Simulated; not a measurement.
Runs of the program on MnPt. Symmetry: P4/mmm, No. 123, tetragonal system. Conventional cell: a = 2.830 Å, b = 2.830 Å, c = 3.660 Å, α = 90.00°, β = 90.00°, γ = 90.00°. Around Pt (site symmetry 4/mmm) lie 8 Mn at 2.71 Å and 4 Pt at 2.83 Å. Mn (site symmetry 4/mmm) has 8 Pt at 2.71 Å and 4 Mn at 2.83 Å as nearest neighbours.

```tsv
task	level	cell	smearing	gap on the mesh (eV)	pressure (GPa)	moment (μB)
single point	PBE	as given	gaussian 0.014 eV	none	4.3	4.14
relaxation of cell and atoms	revPBE+D4	relaxed	fermi-dirac 0.05 eV	-	0.0	(a)
single point	PBE	as given	gaussian 0.023 eV	none	4.4	4.16
single point	PBE	as given	gaussian 0.019 eV	none	4.4	4.16
single point	PBE	as given	gaussian 0.028 eV	none	4.5	4.16
```

Alike in all rows: potentials or basis built-in PAW; spin collinear, ferromagnetic start; k mesh 9 × 9 × 7; cutoff (eV) 420.

Q: Estimate the missing entries.

A: (a) 4.43.

Caveats: the plane-wave basis is chosen anew once the cell has moved, so the energies of steps on either side of that aren't comparable (some runs); the PAW data sets come from PBE, with cores solved anew for the run's functional, which leaves a small shift of forces and pressure (some runs).

A k mesh can miss the band edges, and the runs leave out spin-orbit coupling on Pt.

A gap of «none» marks a metal or a gap under the smearing width.

Wall time of the runs with 2 atoms in the input: PBE single point (4 runs), 1.9 to 4.9 s each; revPBE+D4 cell relaxation, 7.8 s. They ran on 2 threads of AMD EPYC 9R45 (Zen 5) or Arm Neoverse V1. This isn't a like-for-like benchmark. The hosts were shared with other jobs. The program was a development build.
